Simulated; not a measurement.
A plane-wave DFT run (scalar-relativistic PAW potentials unless the input names others): input and command.

```yaml
crystal:
  lattice:
    - [3.7477070528, 0.0, 0.0]
    - [-1.8738535264, 3.2456095136, 0.0]
    - [0.0, 0.0, 6.1627783705]
  atoms:
    - { symbol: Al, position: [0.3333333333, 0.6666666667, 0.0003457297] }
    - { symbol: Al, position: [0.6666666667, 0.3333333333, 0.5003457297] }
    - { symbol: P, position: [0.3333333333, 0.6666666667, 0.3746542703] }
    - { symbol: P, position: [0.6666666667, 0.3333333333, 0.8746542703] }
basis:
  ecutwfc: 420
kpoints:
  mp_grid: { grid: [12, 12, 4] }
hamiltonian:
  xc: pbe96
scf:
  occupations: { method: fixed }
  max_iter: 100
output:
  forces: true
  eigenvalues: true
  stress: true
```

```bash
dft run input.yaml --threads 1 --pin off --max-ram 3072MiB --backend cpu --events-out ev --progress --plain --runs-dir out
```

What is wrong with this input?

The program refuses it, because of an unknown functional (hamiltonian.xc: "lda" → "pbe96"). With the sound run's settings it is accepted.

Abridged log:
```
Error: YAML parse error: error: line 16 column 7: hamiltonian.xc: unknown variant `pbe96`, expected one of `lda`, `lda-pw`, `pw92`, `pbe`, `pbesol`, `rpbe`, `revpbe`, `blyp`, `pbe0`, `revpbe0`, `b3lyp`, `b3lyp5`, `hse06`, `wpbeh`, `hiss`, `lc_wpbe`, `cam_b3lyp`, `hf`, `r2scan`, `r2scanh`, `r2scan0`, `r2scan50`
  --> <input>:16:7
   |
14 |   mp_grid: { grid: [12, 12, 4] }
15 | hamiltonian:
16 |   xc: pbe96
   |       ^ hamiltonian.xc: unknown variant `pbe96`, expected one of `lda`, `lda-pw`, `pw92`, `pbe`, `pbesol`, `rpbe`, `revpbe`, `blyp`, `pbe0`, `revpbe0`, `b3lyp`, `b3lyp5`, `hse06`, `wpbeh`, `hiss`, `lc_wpbe`, `cam_b3lyp`, `hf`, `r2scan`, `r2scanh`, `r2scan0`, `r2scan50`
17 | scf:
18 |   occupations: { method: fixed }
   |
```